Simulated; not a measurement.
Be as a substitutional atom in several crystals

Calculated with a plane-wave PAW code (scalar-relativistic, PAW set soft_2), not measured. Atoms are relaxed in small periodic supercells at the host's cell. Formation energies are those of the neutral defect, with atoms from and to the elements' standard states and no corrections; they are left out where an element with a U changes, an open 4f shell is known to end too high at times, atoms moved far or the cell holds a carrier in a band. Distances are those to the atoms of the nearest element, out to 1.25 times the shortest (mean and range); atoms of other elements can lie among them. They are left out where the atom moved off its site or the cell is too small to hold the shell. Moments under 0.05 μB aren't shown.

```csv
host,gap of the host (eV),method,host atoms,formation energy (eV),"nearest element, host → defect (Å)",notes
"ZnSe (group 216), on Zn",1.2,PBEsol,32,-0.09,4 Se: 2.44 → 2.27,–
"ZnSe (group 216), on Zn",1.2,PBE,54,?,?,–
"In2O3 (group 167), on In",1.1,PBEsol,40,–,–,a b
"In2O3 (group 167), on In",1.0,PBE,40,–,–,a b
"PbTe (group 225), on Pb",0.8,PBE,54,2.03,6 Te: 3.28 → 2.87,–
"ZnO (group 186), on Zn",0.7,PBE,64,-1.98,4 O: 2.00 → 1.73,–
"ZnO (group 186), on Zn",0.7,PBEsol,36,-2.01,4 O: 1.97 → 1.72 (1.71 to 1.72),–
"PbTe (group 225), on Pb",0.6,PBEsol,32,2.06,6 Te: 3.22 → 2.86,–
```

Notes: a, atoms moved by 0.8 Å or more, so the name tells the start and not the end, and no energy is given; b, the neutral cell holds a carrier in a band of the host.

What does the calculation give for the withheld row?

formation energy (eV): 0.06; nearest element, host → defect (Å): 4 Se: 2.48 → 2.31.

Among the PBEsol rows the formation energy rises in the order ZnO (group 186), on Zn (-2.01), ZnSe (group 216), on Zn (-0.09), PbTe (group 225), on Pb (2.06).

Caveats: atoms kept the symmetry of the start, so a distorted state could lie lower; small cells.

Run times: 36 of the runs behind this took 0.91 s to 4.3 min of wall time each (median 8.6 s), on 8 threads of Arm Neoverse V1 or Arm Neoverse V2. Of these: PBEsol cell relaxation (4 runs, 2 to 10 atoms), 1.9 to 10 s each; PBE cell relaxation (4 runs, 2 to 10 atoms), 1.1 to 16 s each; PBE single point (4 runs, 40 to 64 atoms), 3.2 to 50 s each; PBEsol relaxation (5 runs, 32 to 40 atoms), 29 s to 3 min each; PBE phonon run, 2.3 min; PBE relaxation (5 runs, 40 to 64 atoms), 38 s to 4.3 min each. This isn't a like-for-like benchmark. The machines were shared with other jobs. The program was a development build.
